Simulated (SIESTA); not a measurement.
## SiO2 under changes of volume

One of the cells (8.044 Å³/atom); the others are scaled copies at fixed shape and fractional positions:

```
Si O
1.0
     4.23317    0.00000    0.00000
     0.00000    4.23317    0.00000
     0.00000    0.00000    2.69349
Si O
2 4
Direct
  0.00000 0.00000 0.00000
  0.50000 0.50000 0.50000
  0.80684 0.19316 0.50000
  0.30684 0.30684 0.00000
  0.19316 0.80684 0.50000
  0.69316 0.69316 0.00000
```

The cell comes from a database or a generator and needn't be the stable form of this composition.

- Program: SIESTA 5.4.2
- Functional: LDA
- Potentials or basis: PseudoDojo 0.4 standard (LDA files)
- Basis: DZP (energy shift 0.003 Ry)
- Grid cutoff: 800 Ry
- Energy shift: 0.003 Ry
- k mesh: 4 × 4 × 8
- Occupations: fermi-dirac, width 0.05 eV
- Spin: no spin polarisation

| volume (Å³/atom) | energy over the lowest point (meV/atom) | pressure (GPa) | gap on the mesh (eV) | largest force (eV/Å) |
| --- | --- | --- | --- | --- |
| 7.562 | ? | ? | ? | ? |
| 7.723 | 0.00 | -0.3 | 5.68 | 0.162 |
| 7.884 | 3.63 | -6.7 | 5.31 | 0.017 |
| 8.044 | 13.32 | -12.4 | 4.95 | 0.114 |
| 8.205 | 28.46 | -17.6 | 4.61 | 0.240 |
| 8.366 | 48.51 | -22.2 | 4.28 | 0.355 |
| 8.527 | 72.93 | -26.3 | 3.96 | 0.466 |

What does the run at 7.562 Å³/atom give?

Energy over the lowest point 3.15 meV/atom; pressure 6.7 GPa; gap on the mesh 6.07 eV; largest force 0.312 eV/Å.

Worked out: A Birch-Murnaghan fit of order 3 (a polynomial in V^(-2/3)) to the other rows has its minimum at 7.71 Å³/atom, just outside them, with B0 = V·E''(V) = 326 GPa and B' = 4.3 at fixed shape and positions, which overstates the stiffness. It gives 3.16 meV/atom at 7.562 Å³/atom, against the run's 3.15, and -dE/dV = 6.8 GPa, against 6.7. A straight line through the other rows of the gap, of slope -17.4 eV per unit of ln V (its deformation potential), extrapolates to 6.03 eV, against the run's 6.07.

Energies are extrapolated to zero smearing.

Caveats: the basis of atomic orbitals isn't converged, which shifts pressures, moduli and gaps.

Run times: 7 timed runs behind this (LDA single point; inputs of 6 atoms) needed 4.5 to 5.7 min of wall time each (median 5 min), on one thread of Intel Xeon at 2.5 GHz (Skylake/Cascade Lake). Launch command of the longest: `siesta SiO2.fdf > SiO2.out 2>&1`. The hosts were shared, so the times are rough.
